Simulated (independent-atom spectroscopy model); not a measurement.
Photoelectron survey of Li₂BeSiO₄

Material: Li₂BeSiO₄, density 2.689 g/cm³ (from a cell in the Crystallography Open Database). Peak areas are calculated for a homogeneous solid (computed cross sections, dipole angular factors, TPP-2M paths, tabulated binding energies of the elements, no chemical shifts). The TPP-2M gap parameter is set to 0, which shortens the paths if the solid is an insulator. At this photon energy non-dipole terms are ignored and TPP-2M is extrapolated. Listed are full shells bound by more than 14 eV, with kinetic energy above 150 eV and area above 1 % of the strongest (a doublet is listed only if both partners pass the cuts on binding and kinetic energy, and then whole if its stronger partner passes 1 %); Auger lines and the 2s levels of N, O and F are left out, and shallow levels are bands in real solids.

Conditions: photon energy 2984.3 eV, 45° between source and analyser.

Peaks as binding energy (eV) (assignment, relative intensity): 99.2 (Si 2p3/2, 4.2), 99.8 (Si 2p1/2, 2.1), 111.5 (Be 1s, 1.5), 149.7 (Si 2s, 11.8), 532.0 (O 1s, 93.9), 1839.0 (Si 1s, 100.0).

Q: How do the shares of the listed intensity compare with the atomic fractions?

A: Si: 55.3 % of the intensity, 12.5 % of the atoms; O: 44.0 % of the intensity, 50.0 % of the atoms; Be: 0.7 % of the intensity, 12.5 % of the atoms. Subshell cross sections and mean free paths differ from peak to peak. No peak is listed for Li (not excited, outside the range or under the cut).
